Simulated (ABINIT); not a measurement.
# SmNiC2 (Amm2) in ABINIT: notebook, part 2 of 2

ABINIT 10.8.3 (patched build). Earlier steps stand in the parts before.

**3. Single point, PBE, collinear spin, ferromagnetic start**

run.abi

```
# Pseudopotentials
pp_dirpath "./"
pseudos "Sm.GGA_PBE-JTH.xml, Ni.GGA_PBE-JTH.xml, C.GGA_PBE-JTH.xml"

# Structure
acell 3*1.0
rprim
     7.0953043000     0.0000000000     0.0000000000
     0.0000000000     4.2521490980     5.7163778932
     0.0000000000    -4.2521490980     5.7163778932
ntypat 3
znucl 62 28 6
natom 4
typat 1 2 3 3
xcart
     0.0000000000     0.0000000000     0.0024264550
     1.8773366700     0.0000000000     3.6986850055
     1.8773366700    -0.6817185116     1.8247912457
     1.8773366700     0.6817185116     1.8247912457 Angstrom
chkprim 0
chksymtnons 0
tolsym 1.0e-6

# Plane-wave basis
ecut 30.0
pawecutdg 52.0
pawovlp 30

# k points
kptopt 1
ngkpt 3 3 3
nshiftk 1
shiftk 0.0 0.0 0.0

# Exchange and correlation
ixc 11

# Bands and occupations
nband 30
occopt 3
tsmear 0.00183747

# Spin
nsppol 2
spinat
     0.0000000000     0.0000000000     5.0000000000
     0.0000000000     0.0000000000     1.0000000000
     0.0000000000     0.0000000000     0.0000000000
     0.0000000000     0.0000000000     0.0000000000

# SCF cycle
nstep 100
tolvrs 1.0e-9

# Output
iomode 3
prtwf 0
prteig 0
prtebands 0
prtden 1
prtvha 1
prtvclmb 1
prtpot 1
```

Potentials or basis: JTH PAW PBE v2.0.

Run with:

```sh
$ abinit run.abi > log 2>&1
```

run.abo:

```text
.Version 10.8.3 of ABINIT
 Symmetries : space group Am m 2 (# 38); Bravais oC (1-face-center ortho.)
================================================================================
 Values of the parameters that define the memory need of the present run
     intxc =       0    ionmov =       0      iscf =      17    lmnmax =      32
     lnmax =       8     mgfft =      36  mpssoang =       4    mqgrid =    3001
     natom =       4  nloc_mem =       2    nspden =       2   nspinor =       1
    nsppol =       2      nsym =       4    n1xccc =       1    ntypat =       3
    occopt =       3   xclevel =       2
       mpw =        2718          nfft =       46656          nkpt =           8
 PAW method is used; the additional fine FFT grid is defined by:
   mgfftf=        48    nfftf =    110592
================================================================================
================================================================================

--------------------------------------------------------------------------------
------------- Echo of variables that govern the present computation ------------
--------------------------------------------------------------------------------
 -outvars: echo values of preprocessed input variables --------
            acell      1.0000000000E+00  1.0000000000E+00  1.0000000000E+00 Bohr
              amu      1.50360000E+02  5.86900000E+01  1.20110000E+01
          chkprim           0
      chksymtnons           0
             ecut      3.00000000E+01 Hartree
              ixc          11
         kptrlatt        3    0    0      0    3    0      0    0    3
          kptrlen      2.12859129E+01
            natom           4
            nband          30
            ngfft          36      36      36
          ngfftdg          48      48      48
             nkpt           8
           nspden           2
           nsppol           2
            nstep         100
             nsym           4
           ntypat           3
           occopt           3
        pawecutdg      5.20000000E+01 Hartree
          pawovlp      3.0000000000E+01
         pawxcdev           0
        prtebands           0
           prteig           0
           prtpot           1
         prtvclmb           1
           prtvha           1
            prtwf           0
            rprim      7.0953043000E+00  0.0000000000E+00  0.0000000000E+00
                       0.0000000000E+00  4.2521490980E+00  5.7163778932E+00
                       0.0000000000E+00 -4.2521490980E+00  5.7163778932E+00
          spgroup          38
           spinat      0.0000000000E+00  0.0000000000E+00  5.0000000000E+00
                       0.0000000000E+00  0.0000000000E+00  1.0000000000E+00
                       0.0000000000E+00  0.0000000000E+00  0.0000000000E+00
                       0.0000000000E+00  0.0000000000E+00  0.0000000000E+00
           tolsym      1.00000000E-06
           tolvrs      1.00000000E-09
           tsmear      1.83747000E-03 Hartree
            typat      1  2  3  3
           useylm           1
           xangst      0.0000000000E+00 -3.9082332401E-20  2.4264550000E-03
                       1.8773366687E+00 -4.6564942549E-17  3.6986850055E+00
                       1.8773366687E+00 -6.8171851160E-01  1.8247912457E+00
                       1.8773366687E+00  6.8171851160E-01  1.8247912457E+00
            xcart      0.0000000000E+00 -7.3854904599E-20  4.5853354068E-03
                       3.5476521500E+00 -8.7994988487E-17  6.9895016864E+00
                       3.5476521500E+00 -1.2882612819E+00  3.4483556913E+00
                       3.5476521500E+00  1.2882612819E+00  3.4483556913E+00
             xred      0.0000000000E+00  4.0107000381E-04  4.0107000381E-04
                       5.0000000000E-01  6.1135756042E-01  6.1135756042E-01
[... 216 lines left out ...]
 frms,max,avg= 3.7256795E-03 8.9019303E-03   0.000E+00  0.000E+00 -1.319E-05 h/b

 cartesian forces (eV/Angstrom) at end:
    1     -0.00000000000000    -0.00000000000000    -0.12499955467060
    2     -0.00000000000000    -0.00000000000000     0.06048019073628
    3     -0.00000000000000     0.45775566041213     0.03225968196716
    4     -0.00000000000000    -0.45775566041213     0.03225968196716
 frms,max,avg= 1.9158214E-01 4.5775566E-01   0.000E+00  0.000E+00 -6.783E-04 e/A
 length scales=  1.000000000000  1.000000000000  1.000000000000 bohr
              =  0.529177210544  0.529177210544  0.529177210544 angstroms
 Fermi (or HOMO) energy (hartree) =   0.26693   Average Vxc (hartree)=  -0.42808
 Magnetization (Bohr magneton)=  5.68255964E+00
 Total spin up =  2.38412798E+01   Total spin down =  1.81587202E+01
 Eigenvalues (hartree) for nkpt=   8  k points, SPIN UP:
 kpt#   1, nband= 30, wtk=  0.03704, kpt=  0.0000  0.0000  0.0000 (reduced coord)
  -3.54865   -2.09758   -2.09739   -2.08466   -1.20027   -0.44657   -0.44645   -0.44485
  -0.30191   -0.02610    0.03450    0.08509    0.12644    0.14466    0.17349    0.18477
   0.20212    0.23367    0.24103    0.24960    0.25118    0.26354    0.26603    0.26623
   0.27233    0.29334    0.31289    0.35903    0.40656    0.41929
      occupation numbers for kpt#   1
   1.00000    1.00000    1.00000    1.00000    1.00000    1.00000    1.00000    1.00000
   1.00000    1.00000    1.00000    1.00000    1.00000    1.00000    1.00000    1.00000
   1.00000    1.00000    1.00000    0.99992    0.99981    0.86338    0.62023    0.59490
   0.05042    0.00000    0.00000    0.00000    0.00000    0.00000
 prteigrs : prtvol=0 or 1, do not print more k-points.

 Eigenvalues (hartree) for nkpt=   8  k points, SPIN DOWN:
 kpt#   1, nband= 30, wtk=  0.03704, kpt=  0.0000  0.0000  0.0000 (reduced coord)
  -3.54861   -2.09774   -2.09721   -2.08458   -1.11017   -0.37930   -0.37903   -0.37814
  -0.29925   -0.02326    0.03778    0.08768    0.13383    0.15256    0.17671    0.18731
   0.21334    0.23510    0.29677    0.31453    0.33038    0.37807    0.38603    0.39671
   0.40186    0.40783    0.41195    0.42580    0.43627    0.44749
      occupation numbers for kpt#   1
   1.00000    1.00000    1.00000    1.00000    1.00000    1.00000    1.00000    1.00000
   1.00000    1.00000    1.00000    1.00000    1.00000    1.00000    1.00000    1.00000
   1.00000    1.00000    0.00000    0.00000    0.00000    0.00000    0.00000    0.00000
   0.00000    0.00000    0.00000    0.00000    0.00000    0.00000
 prteigrs : prtvol=0 or 1, do not print more k-points.

--- !EnergyTerms
iteration_state     : {dtset: 1, }
comment             : Components of total free energy in Hartree
kinetic             :  4.72897535161405E+01
hartree             :  7.37628067991918E+01
xc                  : -1.69944760836802E+01
Ewald energy        : -1.70769808521523E+02
psp_core            :  1.22796617473866E+01
local_psp           : -2.01042553990679E+02
PAW spherical_terms : -8.86336086970872E+00
internal            : -2.64337977402872E+02
'-kT*entropy'       : -2.39402610386983E-03
total_energy        : -2.64340371428976E+02
total_energy_eV     : -7.19306794735995E+03
...

--- !EnergyTermsDC
iteration_state     : {dtset: 1, }
comment             : '"Double-counting" decomposition of free energy'
band_energy         : -2.12802704641998E+01
Ewald energy        : -1.70769808521523E+02
psp_core            :  1.22796617473866E+01
xc_dc               : -6.97829603030306E+01
PAW spherical_terms : -1.47846020071132E+01
internal            : -2.64337979548480E+02
'-kT*entropy'       : -2.39402610386983E-03
total_energy_dc     : -2.64340373574583E+02
total_energy_dc_eV  : -7.19306800574490E+03
...

--- !EnergyTermsWithPAWCore
iteration_state     : {dtset: 1, }
comment             : 'Components of total free energy, including PAW core contributions'
Total energy        : -1.20245389609717E+04
Total energy DC     : -1.20245389631174E+04
Total energy (eV)   : -3.27204374096849E+05
Total energy DC (eV): -3.27204374155234E+05
...

 Cartesian components of stress tensor (hartree/bohr^3)
  sigma(1 1)= -5.02605055E-06  sigma(3 2)=  0.00000000E+00
  sigma(2 2)= -7.48988837E-05  sigma(3 1)=  0.00000000E+00
  sigma(3 3)= -3.14254364E-05  sigma(2 1)=  0.00000000E+00

-Cartesian components of stress tensor (GPa)         [Pressure=  1.0920E+00 GPa]
- sigma(1 1)= -1.47871512E-01  sigma(3 2)=  0.00000000E+00
- sigma(2 2)= -2.20360124E+00  sigma(3 1)=  0.00000000E+00
- sigma(3 3)= -9.24568260E-01  sigma(2 1)=  0.00000000E+00

== END DATASET(S) ==============================================================
================================================================================

 -outvars: echo values of variables after computation  --------
            acell      1.0000000000E+00  1.0000000000E+00  1.0000000000E+00 Bohr
           etotal     -2.6434037357E+02
            fcart     -0.0000000000E+00 -1.1097524681E-19 -2.4308543145E-03
                      -0.0000000000E+00 -3.7758589090E-20  1.1761524510E-03
                      -0.0000000000E+00  8.9019302912E-03  6.2735093178E-04
                      -0.0000000000E+00 -8.9019302912E-03  6.2735093178E-04
            rprim      7.0953043000E+00  0.0000000000E+00  0.0000000000E+00
                       0.0000000000E+00  4.2521490980E+00  5.7163778932E+00
                       0.0000000000E+00 -4.2521490980E+00  5.7163778932E+00
           strten     -5.0260505510E-06 -7.4898883664E-05 -3.1425436402E-05
                       0.0000000000E+00  0.0000000000E+00  0.0000000000E+00
           xangst      0.0000000000E+00 -3.9082332401E-20  2.4264550000E-03
                       1.8773366687E+00 -4.6564942549E-17  3.6986850055E+00
                       1.8773366687E+00 -6.8171851160E-01  1.8247912457E+00
                       1.8773366687E+00  6.8171851160E-01  1.8247912457E+00
             xred      0.0000000000E+00  4.0107000381E-04  4.0107000381E-04
                       5.0000000000E-01  6.1135756042E-01  6.1135756042E-01
                       5.0000000000E-01  1.5013714011E-01  4.5310424032E-01
                       5.0000000000E-01  4.5310424032E-01  1.5013714011E-01
 Calculation completed.
```

It took 5 min on 1 thread of Intel Xeon Platinum 8259CL at 2.50GHz (Skylake/Cascade Lake), shared host; peak memory 0.22 GiB.

Results:

* Free energy: -7193.0680 eV
* Largest force: 0.459 eV/Å
* Band gap on the k mesh: none (metal or under the smearing width)
* Net moment: 5.68 μB per cell
* Site moments: Sm +5.42; Ni -0.00; C -0.01 μB

Forces in eV/Å, atoms in the order of the input:
```
Sm   0.000  0.000 -0.125
Ni   0.000  0.000  0.060
C    0.000  0.458  0.032
C    0.000 -0.458  0.032
```

Levels at points of the mesh, in eV from the Fermi level:
Spin up:
| k point | band 20 | band 21 | band 22 | band 23 | band 24 | band 25 | band 26 | band 27 | band 28 | band 29 |
| --- | --- | --- | --- | --- | --- | --- | --- | --- | --- | --- |
| (0.00, 0.00, 0.00) | -0.47 | -0.43 | -0.09 | -0.02 | -0.02 | 0.15 | 0.72 | 1.25 | 2.51 | 3.80 |
Spin down:
| k point | band 16 | band 17 | band 18 | band 19 | band 20 | band 21 |
| --- | --- | --- | --- | --- | --- | --- |
| (0.00, 0.00, 0.00) | -2.17 | -1.46 | -0.87 | 0.81 | 1.30 | 1.73 |

Caveat: the k mesh is coarse (spacing up to 0.58 Å⁻¹), so the values aren't converged; the cutoff is too short for stress, so the log's stress isn't used; the magnetic or orbital state may not be the lowest; small starting moments can end in a higher magnetic state in this program; spin-orbit coupling is left out, which moves the levels of the heavy elements; without U or exact exchange the f levels are misplaced, which can close gaps and shift moments and volumes; the atomic spheres overlap.
